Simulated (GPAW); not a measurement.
Crystal: TiPd.

```
Pd Ti
1.0
     3.18000    0.00000    0.00000
     0.00000    3.18000    0.00000
     0.00000    0.00000    3.18000
Pd Ti
1 1
Direct
  0.00000 0.00000 0.00000
  0.50000 0.50000 0.50000
```

Base run:

| Item | Value |
| --- | --- |
| Program | GPAW 26.7.0 |
| Functional | r2SCAN |
| Potentials or basis | GPAW PAW data sets (gpaw-data 1.2.1) |
| Cutoff | 600 eV |
| Basis | pw |
| k mesh | 7 × 7 × 7 |
| Occupations | fermi-dirac, width 0.05 eV |
| Spin | spin-orbit coupling, no magnetisation |

Its results: pressure -3.4 GPa.

**Question.** The run is repeated on the same cell with these changes: functional from r2SCAN to r4SCAN; spin axis theta (degrees) from 90 to 0. What comes out?

**Answer.** Pressure -4.4 GPa.

Caveats: spin-orbit coupling was added after a scalar SCF, so levels and gaps hold it while energy, forces, pressure and moments don't; the PAW data sets were made with another functional, which shifts forces and pressure a little.

Not every run made on this cell is shown here.

Wall times with 2 atoms in the input: r2SCAN band structure, 85 s; r4SCAN band structure, 93 s. They ran on one thread of Arm Neoverse V2. This isn't a like-for-like benchmark. The hosts were shared with other jobs.
